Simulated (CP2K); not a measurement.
The system is AlRh.

```
Rh Al
1.0
     2.97732    0.00000    0.00000
     0.00000    2.97732    0.00000
     0.00000    0.00000    2.97732
Rh Al
1 1
Direct
  0.50000 0.50000 0.50000
  0.00000 0.00000 0.00000
```

The cell comes from a database or a generator and needn't be the stable form of this composition.

Base run:

- Program: CP2K 2026.2
- Functional: PBE
- Potentials or basis: POTENTIAL_UZH Rh GTH-PBE-q17, Al GTH-PBE-q3; DZVP-MOLOPT-PBE-GTH basis
- Density cutoff: 6803 eV
- k mesh: 9 × 9 × 9
- Occupations: fermi-dirac, width 0.05 eV
- Spin: no spin polarisation

Its results: band gap on the k mesh none (metal or under the smearing width); pressure 5.4 GPa.

The run is repeated on the same cell with these changes: potentials or basis from POTENTIAL_UZH Rh GTH-PBE-q17, Al GTH-PBE-q3; DZVP-MOLOPT-PBE-GTH basis to POTENTIAL_UZH Rh GTH-PBE-q17, Al GTH-PBE-q3; ccGRB-D basis; basis sets from Rh DZVP-MOLOPT-PBE-GTH-q17, Al DZVP-MOLOPT-PBE-GTH-q3 to Rh ccGRB-D-q17, Al ccGRB-D-q3. What comes out?

Band gap on the k mesh none (metal or under the smearing width); pressure 9.8 GPa.

Caveats: the basis of atomic orbitals isn't converged, which shifts pressures, moduli and gaps.

Timing: of two timed runs behind this (PBE single point; inputs of 2 atoms), the shorter took 28 s of wall time and the longer 40 s, on one thread of Intel Xeon 6975P-C (Granite Rapids). Launch command: `OMP_NUM_THREADS=1 cp2k.psmp -i alrh_scf.inp -o alrh_scf.out`. The hosts were shared, so the times are rough.
